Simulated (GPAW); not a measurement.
Input of a GPAW 26.7.0 run:

run.py

```python
from ase.eos import EquationOfState
from ase.io import Trajectory, read
from ase.units import GPa
from gpaw import GPAW, PW

atoms = read('CsI.cif')

traj = Trajectory('eos.traj', 'w')
volumes, energies = [], []
for x in [0.94, 0.96, 0.98, 1.0, 1.02, 1.04, 1.06]:
    a = atoms.copy()
    a.set_cell(atoms.cell * x**(1 / 3), scale_atoms=True)
    calc = GPAW(mode=PW(600),
                xc='MGGA_X_R4SCAN+MGGA_C_R2SCAN',
                kpts={'size': (6, 6, 6), 'gamma': True},
                occupations={'name': 'fermi-dirac', 'width': 0.05},
                nbands=16,
                convergence={'density': 1e-05, 'energy': 1e-05},
                maxiter=150,
                txt=f'eos-{x:.2f}.txt')
    a.calc = calc
    energies.append(a.get_potential_energy(force_consistent=True))
    volumes.append(a.get_volume())
    p = -a.get_stress()[:3].mean() / GPa
    calc.write(f'eos-{x:.2f}.gpw')
    traj.write(a)
    print(f'{x:.2f} {volumes[-1]:10.4f} A^3 {energies[-1]:14.6f} eV {p:9.3f} GPa', flush=True)

v0, e0, B = EquationOfState(volumes, energies, eos='birchmurnaghan').fit()
print(f'V0 = {v0:.4f} A^3, E0 = {e0:.6f} eV, B0 = {B / GPa:.2f} GPa')
```

File CsI.cif:

```cif
data_CsI
_cell_length_a 4.56670000
_cell_length_b 4.56670000
_cell_length_c 4.56670000
_cell_angle_alpha 90.00000000
_cell_angle_beta 90.00000000
_cell_angle_gamma 90.00000000
_space_group_name_H-M_alt 'P1'
_space_group_name_Hall 'P 1'
_space_group_IT_number 1
loop_
_space_group_symop_operation_xyz
'x,y,z'
loop_
_atom_site_label
_atom_site_type_symbol
_atom_site_symmetry_multiplicity
_atom_site_Wyckoff_symbol
_atom_site_fract_x
_atom_site_fract_y
_atom_site_fract_z
_atom_site_occupancy
Cs1 Cs 1 a 0.0000000000 0.0000000000 0.0000000000 1
I1 I 1 a 0.5000000000 0.5000000000 0.5000000000 1
```

Potentials or basis: GPAW PAW data sets (gpaw-data 1.2.1), pw.

Command:

```bash
$ OMP_NUM_THREADS=1 python run.py
```

Problem. Estimate the bulk modulus.

Solution. 12.3 GPa (rough).

Problem. Estimate the equilibrium volume.

Solution. 48.96 Å³/atom (rough: see the caveat).

Energy against volume, from the lowest point:
```csv
volume (Å³/atom),energy (meV/atom)
44.762,16.36
45.714,9.34
46.666,4.40
47.619,1.35
48.571,0.00
49.523,0.12
50.476,1.56
```

Caveat: the PAW data sets were made with another functional, which shifts forces and pressure a little. The run has no spin-orbit coupling, so splittings on Cs, I are missing.

Timing: the r4SCAN equation of state behind this (2 atoms in its input) took 11 min of wall time on one thread of Arm Neoverse V1. The host was shared with other jobs, which can slow a run.
